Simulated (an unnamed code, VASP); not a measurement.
# Two plane-wave programs on Mg

File INCAR:

```
SYSTEM = Mg
  PREC = Accurate
  ENCUT = 520
  EDIFF = 1E-8
  ISMEAR = -1
  SIGMA = 0.03
  LREAL = .False.
  LASPH = .True.
  NELM = 100
  ALGO = Normal
  ISIF = 2
  LWAVE = .False.
  LCHARG = .False.
  GGA = CA
  LEFG = .True.
  NBANDS = 7
```

The input KPOINTS:

```
regular mesh
0
Gamma
  19 19 19
  0 0 0
```

Contents of POSCAR:

```
Mg
1.0
   -1.4765000000      1.4765000000      1.4765000000
    1.4765000000     -1.4765000000      1.4765000000
    1.4765000000      1.4765000000     -1.4765000000
Mg
1
Direct
    0.0000000000      0.0000000000      0.0000000000
```

Input for the unnamed code:

```yaml
crystal:
  lattice:
    - [-1.4765, 1.4765, 1.4765]
    - [1.4765, -1.4765, 1.4765]
    - [1.4765, 1.4765, -1.4765]
  atoms:
    - { symbol: Mg, position: [0.0, 0.0, 0.0] }
kpoints:
  mp_grid: { grid: [19, 19, 19] }
  band_path:
    path:
      - [0.0, 0.0, 0.0]
      - [0.5, -0.5, 0.5]
      - [0.0, 0.0, 0.5]
      - [0.0, 0.0, 0.0]
      - [0.25, 0.25, 0.25]
      - [0.5, -0.5, 0.5]
      - [0.25, 0.25, 0.25]
      - [0.0, 0.0, 0.5]
    npoints: 14
scf:
  occupations: { method: fermi_dirac, width: 0.03 }
hamiltonian:
  xc: lda
  pseudopotentials: { kind: paw }
output:
  forces: true
  stress: true
  eigenvalues: true
  efg: { contact_densities: true }
  populations: true
  bader: true
  dos: { projected: true, de: 0.2, e_range: [-14, 8] }
  write_density: true
  write_potential: true
  elf: true
  volumetric_format: npy
```

Alike in both runs: task electric field gradients; functional LDA; k mesh 19 × 19 × 19; occupations fermi-dirac, width 0.03 eV; no spin polarisation.

|  | VASP | unnamed code |
| --- | --- | --- |
| version | VASP 6.6.1 | unnamed code |
| potentials or method | VASP PAW LDA potentials, release 64 (Mg) | PAW with the unnamed code's default frozen-core files, scalar-relativistic |
| plane-wave cutoff (eV) | 520 | 420 |
| valence electrons in the cell | 2 | 10 |

```tsv
	VASP	unnamed code	unnamed code less VASP
Vzz of the field gradient on the site that differs most (V/Å²)	0.0	0.0	0.00
```

The two sets of potentials don't hold the same shells in valence.

Cost of the runs:

|  | unnamed code | VASP |
| --- | --- | --- |
| wall time | 68 s | not given |
| run on | 1 thread | 1 core |
| processor | Intel Xeon Platinum 8488C (Sapphire Rapids) | Intel Xeon Platinum 8259CL (Skylake/Cascade Lake) |
| launch command | `dft run input.yaml --threads 1 --pin off --max-ram 3072MiB --backend cpu --events-out ev --progress --plain --runs-dir out` | `mpirun -np 1 vasp_std > vasp.out` |

Each time is that of a single run on a host shared with other jobs, which can slow it. A run may also have computed things that aren't shown. The unnamed code was a development build.
